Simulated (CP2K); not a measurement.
Runs of CP2K 2026.2 on HfS2. The structure is trigonal, space group P-3m1 (No. 164). The conventional cell has a = 3.640 Å, b = 3.640 Å, c = 6.056 Å, α = 90.00°, β = 90.00°, γ = 120.00°. Hf (site symmetry -3m) is surrounded by 6 S at 2.54 Å. S (site symmetry 3m) has 3 Hf at 2.54 Å as nearest neighbours. The cell is a database's computed one.

```tsv
level	potentials or basis	smearing	EPS_DEFAULT	NGRIDS	points a segment of the path (NPOINTS)	CUTOFF of the grids	gap on the mesh (eV)	pressure (GPa)	largest force (eV/Å)
PBEsol	POTENTIAL_UZH Hf GTH-PBE-q12, S GTH-PBE-q6; TZVP-MOLOPT-PBE-GTH basis	fermi-dirac 0.01 eV	1.0E-10	4	6	450 Ry	1.18	-1.7	-
LDA	GTH_POTENTIALS Hf GTH-PADE-q12, S GTH-PADE-q6; TZVP-MOLOPT-PBE-GTH basis	fermi-dirac 0.0259 eV	1.0E-9	5	6	450 Ry	1.27	(b)	(a)
TB-mBJ	POTENTIAL_UZH Hf GTH-PBE-q12, S GTH-PBE-q6; TZVP-MOLOPT-PBE-GTH basis	fermi-dirac 0.0259 eV	1.0E-9	4	10	675 Ry	1.37	-	-
r2SCAN	POTENTIAL_UZH Hf GTH-SCAN-q12, S GTH-SCAN-q6; TZVP-MOLOPT-SCAN-GTH basis	fermi-dirac 0.05 eV	1.0E-10	4	10	675 Ry	(c)	-1.5	0.19
```

Alike in all rows: task band structure; no spin polarisation; cell as given; k mesh 8 × 8 × 5.

**Question.** Estimate the missing entries.

**Answer.** (a) 0.44; (b) -8.0; (c) 1.53.

Caveats: spin-orbit coupling is left out, which moves the levels of the heavy elements; the basis of atomic orbitals isn't converged, which shifts pressures, moduli and gaps; the potentials were made for another functional, which shifts forces and pressure (some runs); this functional lacks dispersion, which binds the layers, so the pressure and a relaxed spacing across them are unreliable (some runs); this is a model potential without an energy functional, so only levels have meaning (some runs).

A k mesh can miss the band edges, and the runs leave out spin-orbit coupling on Hf.

Wall time of the runs with 3 atoms in the input: LDA band structure, 25 s; PBEsol band structure, 29 s; r2SCAN band structure, 68 s; TB-mBJ band structure, 91 s. They ran on one thread of Arm Neoverse V2. Launch command: `OMP_NUM_THREADS=1 cp2k.psmp -i hfs2_bands.inp -o hfs2_bands.out`. The times give a sense of scale, and aren't a controlled comparison. The hosts were shared, so the times are rough.
